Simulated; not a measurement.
# Zr (Im-3m): further runs

The runs below take Zr through single point, equation of state, with r2SCAN.

All numbers are computed with an electronic-structure code; they aren't measurements. Logs are shortened: lines on timing, memory, paths and dates and some standing lists are left out, and cuts for length are marked.

## Step 1: The crystal as given

It takes space group Im-3m (No. 229, cubic). The conventional cell has a = 3.620 Å, b = 3.620 Å, c = 3.620 Å, α = 90.00°, β = 90.00°, γ = 90.00°. Zr (site symmetry m-3m) is surrounded by 8 Zr at 3.14 Å.

This isn't the form of Zr at room conditions, which is hcp.

## Step 2: Single point, r2SCAN, 22.30 Å³/atom (volume scaled by 0.94)

input.yaml

```yaml
crystal:
  lattice:
    - [-1.7730508568, 1.7730508568, 1.7730508568]
    - [1.7730508568, -1.7730508568, 1.7730508568]
    - [1.7730508568, 1.7730508568, -1.7730508568]
  atoms:
    - { symbol: Zr, position: [0.0, 0.0, 0.0] }
hamiltonian:
  xc: r2scan
  pseudopotentials: { kind: paw }
kpoints:
  mp_grid: { grid: [10, 10, 10] }
scf:
  occupations: { method: fermi_dirac, width: 0.05 }
output:
  forces: true
  stress: true
  eigenvalues: true
  write_density: true
  write_potential: true
  elf: true
  volumetric_format: npy
```

Potentials or basis: built-in PAW.

Started as:

```bash
dft run input.yaml --threads 2 --pin off --max-ram 5632MiB --backend cpu --events-out ev --progress --plain --runs-dir out
```

Standard output:

```text
Warning: RAYON_NUM_THREADS=2 ignored (pool sized by the plan → 2); use --threads N
Engine: dft, aarch64-unknown-linux-gnu
Pseudopotentials: kind: paw
Pseudopotential: Zr, paw, valence charge 12, recommended cutoff 500 eV (meta_gga), Zr.paw
Functional definition: r2SCAN
  parameter k0 = 0.174
  parameter k1 = 0.065
  parameter a1 = 4.9479
  exchange = r2scan_x(k0 = k0, k1 = k1, a1 = a1)
  correlation = r2scan_c
Crystal: 1 atoms, lattice volume = 22.296 Å³
Basis set: ecut = 500 eV, 555 PW (Γ), exchange–correlation on 96×96×96 points (64 copies of the dense FFT grid, shifted against one another)
Bands: 10, of which v1, the nominal top of the filled ones, is band 6 counted from 1 (5 counted from 0)
Symmetry: 48 space group operations
Space group: Im-3m (ITA 229), of the structure as read, at distance tolerance 2.8e-5 Å
k-points: 47 of 1000
Non-local potential: Zr, projectors of the file, l = 0: 3, l = 1: 2, l = 2: 2, l = 3: 2
PAW form: soft (Blöchl's): semilocal exchange-correlation on the pseudo side does not see the compensation charge
PAW frozen core: Zr, regenerated for the run's functional (the file was generated under x = pbe(κ = 0.804, μ = 0.2195149727645171), c = pbe(β = 0.06672455060314922))
PAW one-centre angular grid: Zr, 590 points (default); XC on 160 Gauss nodes
Initial density: superposition of atomic densities (neutral atoms: chi_scale 0, normalization atom), corrected by the library's trained network
Initial wavefunctions: pseudopotential atomic-orbital guess
Functional: x = r2scan, c = r2scan; τ floored in thin density (d = 2e-4 eV/Å³)
SCF iter   1: F=—  HF=-4194.878543 eV  |F-HF|=—  |Δ(HF+E_count)|=         —  Δρ=6.52e-3  dr2=5.11e-3  dr2_τ=4.41e-3  ethr=1.77e-3  ⟨swp⟩=5.0  Hψ=2720  notcnv=0
preconditioner: auto → none  [metal: Δε(μ)=0.049 eV  Ē_g=5.483 eV  σ=0.050 eV  W_gap=0.24  n_scr=0 (ndim 8)  ℏωp=15.7 eV  f_vac=0.000  D(μ)=1.82/eV (n_scr^D=18)]
SCF iter   2: F=—  HF=-4194.907568 eV  |F-HF|=—  |Δ(HF+E_count)|=   2.90e-2  Δρ=2.93e-3  dr2=6.23e-4  dr2_τ=2.48e-4  ethr=4.25e-5  ⟨swp⟩=2.0  Hψ=1285  notcnv=0
SCF iter   3: F=—  HF=-4194.908339 eV  |F-HF|=—  |Δ(HF+E_count)|=   7.71e-4  Δρ=8.11e-4  dr2=4.31e-5  dr2_τ=1.13e-5  ethr=5.19e-6  ⟨swp⟩=2.4  Hψ=740  notcnv=0
SCF iter   4: F=—  HF=-4194.908411 eV  |F-HF|=—  |Δ(HF+E_count)|=   7.20e-5  Δρ=1.16e-4  dr2=2.21e-6  dr2_τ=8.24e-8  ethr=3.59e-7  ⟨swp⟩=2.7  Hψ=713  notcnv=0
SCF iter   5: F=—  HF=-4194.908413 eV  |F-HF|=—  |Δ(HF+E_count)|=   1.16e-6  Δρ=6.46e-5  dr2=6.64e-7  dr2_τ=2.16e-8  ethr=1.84e-8  ⟨swp⟩=1.4  Hψ=561  notcnv=0
SCF iter   6: F=-4194.908413 eV  HF=-4194.908413 eV  |F-HF|=2.24e-9  |Δ(HF+E_count)|=   5.59e-7  Δρ=9.77e-6  dr2=1.18e-8  dr2_τ=1.67e-9  ethr=8.33e-10  ⟨swp⟩=5.8  Hψ=2659  notcnv=0
SCF 1 converged in 6 iterations: F = -4194.908413 eV  dr2 = 1.18e-8
SCF converged after 6 iterations
Free energy (F): -4194.908413 eV
Harris-Foulkes:  -4194.908413 eV  (|F-HF|=2.24e-9)
Internal energy: -4194.892964 eV  (E = F + TS)
E sigma→0 (E₀):  -4194.900688 eV
Entropy (-TS):   -0.015449 eV (-15.449 meV/atom)
Fermi energy:    14.513400 eV
--- Per-component energies (eV) ---
  E_band       = -96.624854
  E_kinetic    = 333.151194
  E_local      = -604.872021  (includes V_loc(G=0)·N_el)
  E_nonlocal   = 80.596914
  E_hartree    = 187.151724
  E_xc         = -155.482853
  E_vxc        = -210.985292  (∫ρ·V_xc dr)
  E_paw        = -2971.269772  (= ΣΔE_a)
  E_vpaw       = -81.372965  (= ΣTr[D̂ρ^β])
  E_aug_tail   = 0.000010  (compensation charges beyond the density's cutoff)
  E_vtau       = 12.554822  (kinetic-family band-sum trace: ∫τ·v_τ [+ j·A + Jᵃ·Aᵃ] dr)
  E_ewald      = -1064.003419
  E_core_change = -0.164742  (= ΣΔE_core)
  E_smearing   = -0.015449  (= −TS)
  E_closure    = -0.000000  (closes the sum)
  Σ components = -4194.908413   (vs F -4194.908413, Δ=0.00e0)
--- Forces (eV/Å), atoms counted from 1 ---
  atom   1  Zr    -0.00000000     0.00000000     0.00000000
  max |Σ_I F_I| component: 3.44e-32 eV/Å
--- Stress (GPa, compression-positive) ---
        2.320255      -0.000000       0.000000
        0.000000       2.320255      -0.000000
       -0.000000      -0.000000       2.320255
  P = ⅓ Tr σ = 2.3203 GPa (23.203 kbar)
--- Band table (eV; the first three rows and the last of 47) ---
  k-point 0: bands = ["-35.6391", "-12.3735", "-12.3735", "-12.3735", "8.6923", "15.7900", "15.7900", "15.7900", "18.4370", "18.4370"]
  k-point 1: bands = ["-35.6207", "-12.4932", "-12.4090", "-12.3746", "9.0618", "15.5378", "15.6777", "16.1467", "18.0877", "18.4326"]
  k-point 2: bands = ["-35.5723", "-12.7971", "-12.5005", "-12.3777", "10.0259", "14.9565", "15.1916", "17.1760", "17.8579", "18.4857"]
  k-point 46: bands = ["-35.3081", "-13.1574", "-13.1574", "-13.1574", "11.5483", "11.5483", "20.6563", "20.6563", "20.6563", "22.6072"]
```

Wall time 1 s (2 threads of Arm Neoverse V2, shared host); peak memory 0.33 GiB.

What came out:

```
Free energy            : -4194.9084 eV
Pressure               : 2.3 GPa
Band gap on the k mesh : none (metal or under the smearing width)
```

Caveat: the PAW data sets come from PBE, with cores solved anew for the run's functional, which leaves a small shift of forces and pressure.

## Step 3: Single point, r2SCAN, 22.77 Å³/atom (volume scaled by 0.96)

input.yaml

```yaml
crystal:
  lattice:
    - [-1.7855375418, 1.7855375418, 1.7855375418]
    - [1.7855375418, -1.7855375418, 1.7855375418]
    - [1.7855375418, 1.7855375418, -1.7855375418]
  atoms:
    - { symbol: Zr, position: [0.0, 0.0, 0.0] }
hamiltonian:
  xc: r2scan
  pseudopotentials: { kind: paw }
kpoints:
  mp_grid: { grid: [10, 10, 10] }
scf:
  occupations: { method: fermi_dirac, width: 0.05 }
output:
  forces: true
  stress: true
  eigenvalues: true
```

Potentials or basis: built-in PAW.

Started as:

```bash
dft run input.yaml --threads 2 --pin off --max-ram 5632MiB --backend cpu --events-out ev --progress --plain --runs-dir out
```

Wall time 0.87 s (2 threads of Arm Neoverse V2, shared host); peak memory 0.33 GiB.

It converged, with:

```yaml
Free_energy: -4194.9126 eV
Pressure: 0.5 GPa
Band_gap_on_the_k_mesh: none (metal or under the smearing width)
```

Caveat: the PAW data sets come from PBE, with cores solved anew for the run's functional, which leaves a small shift of forces and pressure.

## Step 4: Single point, r2SCAN, 23.24 Å³/atom (volume scaled by 0.98)

Changes to input.yaml since step 3:

```diff
@@ -2,5 +2,5 @@
   lattice:
-    - [-1.7855375418, 1.7855375418, 1.7855375418]
-    - [1.7855375418, -1.7855375418, 1.7855375418]
-    - [1.7855375418, 1.7855375418, -1.7855375418]
+    - [-1.797851983, 1.797851983, 1.797851983]
+    - [1.797851983, -1.797851983, 1.797851983]
+    - [1.797851983, 1.797851983, -1.797851983]
   atoms:
```

Started as:

```bash
dft run input.yaml --threads 2 --pin off --max-ram 5632MiB --backend cpu --events-out ev --progress --plain --runs-dir out
```

Wall time 0.87 s (2 threads of Arm Neoverse V2, shared host); peak memory 0.33 GiB.

It converged, with:

- Free energy: -4194.9117 eV
- Pressure: -1.1 GPa
- Band gap on the k mesh: none (metal or under the smearing width)

Caveat: the PAW data sets come from PBE, with cores solved anew for the run's functional, which leaves a small shift of forces and pressure.

## Step 5: Single point, r2SCAN, 23.72 Å³/atom

Changes to input.yaml since step 4:

```diff
@@ -2,5 +2,5 @@
   lattice:
-    - [-1.797851983, 1.797851983, 1.797851983]
-    - [1.797851983, -1.797851983, 1.797851983]
-    - [1.797851983, 1.797851983, -1.797851983]
+    - [-1.81, 1.81, 1.81]
+    - [1.81, -1.81, 1.81]
+    - [1.81, 1.81, -1.81]
   atoms:
```

Started as:

```bash
dft run input.yaml --threads 2 --pin off --max-ram 5632MiB --backend cpu --events-out ev --progress --plain --runs-dir out
```

It took 0.87 s on 2 threads of Arm Neoverse V2, shared host; peak memory 0.33 GiB.

Results (log left out):

```
Free energy            : -4194.9059 eV
Pressure               : -2.7 GPa
Band gap on the k mesh : none (metal or under the smearing width)
```

Caveat: the PAW data sets come from PBE, with cores solved anew for the run's functional, which leaves a small shift of forces and pressure.

## Step 6: Single point, r2SCAN, 24.19 Å³/atom (volume scaled by 1.02)

Changes to input.yaml since step 5:

```diff
@@ -2,5 +2,5 @@
   lattice:
-    - [-1.81, 1.81, 1.81]
-    - [1.81, -1.81, 1.81]
-    - [1.81, 1.81, -1.81]
+    - [-1.8219871043, 1.8219871043, 1.8219871043]
+    - [1.8219871043, -1.8219871043, 1.8219871043]
+    - [1.8219871043, 1.8219871043, -1.8219871043]
   atoms:
```

Potentials or basis: built-in PAW.

Started as:

```bash
dft run input.yaml --threads 2 --pin off --max-ram 5632MiB --backend cpu --events-out ev --progress --plain --runs-dir out
```

Run time: 0.88 s. Hardware: 2 threads of Arm Neoverse V2, shared host; peak memory 0.33 GiB.

The run converged. Its results:

```yaml
Free_energy: -4194.8956 eV
Pressure: -4.2 GPa
Band_gap_on_the_k_mesh: none (metal or under the smearing width)
```

Caveat: the PAW data sets come from PBE, with cores solved anew for the run's functional, which leaves a small shift of forces and pressure.

## Step 7: Single point, r2SCAN, 24.67 Å³/atom (volume scaled by 1.04)

input.yaml

```yaml
crystal:
  lattice:
    - [-1.8338185209, 1.8338185209, 1.8338185209]
    - [1.8338185209, -1.8338185209, 1.8338185209]
    - [1.8338185209, 1.8338185209, -1.8338185209]
  atoms:
    - { symbol: Zr, position: [0.0, 0.0, 0.0] }
hamiltonian:
  xc: r2scan
  pseudopotentials: { kind: paw }
kpoints:
  mp_grid: { grid: [10, 10, 10] }
scf:
  occupations: { method: fermi_dirac, width: 0.05 }
output:
  forces: true
  stress: true
  eigenvalues: true
  write_density: true
  write_potential: true
  elf: true
  volumetric_format: npy
```

Started as:

```bash
dft run input.yaml --threads 2 --pin off --max-ram 5632MiB --backend cpu --events-out ev --progress --plain --runs-dir out
```

It took 1.1 s on 2 threads of Arm Neoverse V2, shared host; peak memory 0.34 GiB.

The run converged. Its results:

```yaml
Free_energy: -4194.8809 eV
Pressure: -5.6 GPa
Band_gap_on_the_k_mesh: none (metal or under the smearing width)
```

Caveat: the PAW data sets come from PBE, with cores solved anew for the run's functional, which leaves a small shift of forces and pressure.

## Step 8: Single point, r2SCAN, 25.14 Å³/atom (volume scaled by 1.06)

Changes to input.yaml since step 7:

```diff
@@ -2,5 +2,5 @@
   lattice:
-    - [-1.8338185209, 1.8338185209, 1.8338185209]
-    - [1.8338185209, -1.8338185209, 1.8338185209]
-    - [1.8338185209, 1.8338185209, -1.8338185209]
+    - [-1.8454992086, 1.8454992086, 1.8454992086]
+    - [1.8454992086, -1.8454992086, 1.8454992086]
+    - [1.8454992086, 1.8454992086, -1.8454992086]
   atoms:
```

Started as:

```bash
dft run input.yaml --threads 2 --pin off --max-ram 5632MiB --backend cpu --events-out ev --progress --plain --runs-dir out
```

It took 1.1 s on 2 threads of Arm Neoverse V2, shared host; peak memory 0.34 GiB.

It converged, with:

- Free energy: -4194.8622 eV
- Pressure: -6.9 GPa
- Band gap on the k mesh: none (metal or under the smearing width)

Caveat: the PAW data sets come from PBE, with cores solved anew for the run's functional, which leaves a small shift of forces and pressure.

## Step 9: Equation of state, r2SCAN

Potentials or basis: built-in PAW.

No new run: the results of the series are fitted here.

What came out:

| Quantity | Value |
| --- | --- |
| Equilibrium volume | 22.92 Å³/atom (rough: see the caveat) |
| Bulk modulus | 82 GPa (rough) |

Energy against volume, from the lowest point:
```csv
volume (Å³/atom),energy (meV/atom)
22.296,4.20
22.770,0.00
23.245,0.93
23.719,6.69
24.193,17.05
24.668,31.73
25.142,50.38
```

Caveat: the fit is doubtful: noisy points or a state that changes with volume; the PAW data sets were made with another functional, which shifts forces and pressure a little.
